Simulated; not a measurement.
## Random displacements in ZrPbO3

Theory: DFT PBEsol, scalar-relativistic, plane waves, PAW. Cutoff 420 eV, Γ-centred 6×6×6 k-points, Gaussian smearing of 0.05 eV. Spin–orbit coupling is left out, which matters for the heavy elements here. No spin polarisation. Energies are free energies at this smearing, counted from the undisturbed cell; pressure is positive in compression.

Zero of the scan (as given, not relaxed at this level, and it needn't be the usual structure):

```yaml
crystal:
  lattice:
    - [4.20893, 0.00000, 0.00000]
    - [0.00000, 4.20893, 0.00000]
    - [0.00000, 0.00000, 4.20893]
  atoms:
    - { symbol: Zr, position: [0.00000, 0.00000, 0.00000] }
    - { symbol: Pb, position: [0.50000, 0.50000, 0.50000] }
    - { symbol: O, position: [0.50000, 0.00000, 0.00000] }
    - { symbol: O, position: [0.00000, 0.00000, 0.50000] }
    - { symbol: O, position: [0.00000, 0.50000, 0.00000] }
```

The atoms are displaced (Å, in the unstrained cell):

```csv
atom,ux,uy,uz
Zr1,-0.097,0.221,-0.359
Pb2,0.200,-0.173,0.019
O3,-0.038,-0.103,0.196
O4,-0.146,-0.155,0.130
O5,0.082,0.211,0.015
```

Strain (Voigt, engineering shear): (0.0152, -0.0070, -0.0090, -0.0067, 0.0074, -0.0226).

Question: What are the energy change, the stress and the forces?

Answer: ΔE = 524.1 meV/atom; stress (xx, yy, zz, yz, xz, xy; compression positive) (-6.88, -3.37, 31.14, 5.96, 2.32, -0.63) GPa; gap on the mesh 1.60 eV.
```
atom Fx (eV/Å) Fy Fz
 Zr1       1.29   0.50   13.23
 Pb2      -0.38   1.03   -1.35
  O3       0.23   1.33   -0.58
  O4      -0.51  -1.17  -10.97
  O5      -0.63  -1.69   -0.33
```

Symmetry holds off the tilts and polar distortions that many cubic perovskites undergo.

Cost: 1 run of about 0.26 core-minutes, on Arm Neoverse V2 (shared hosts).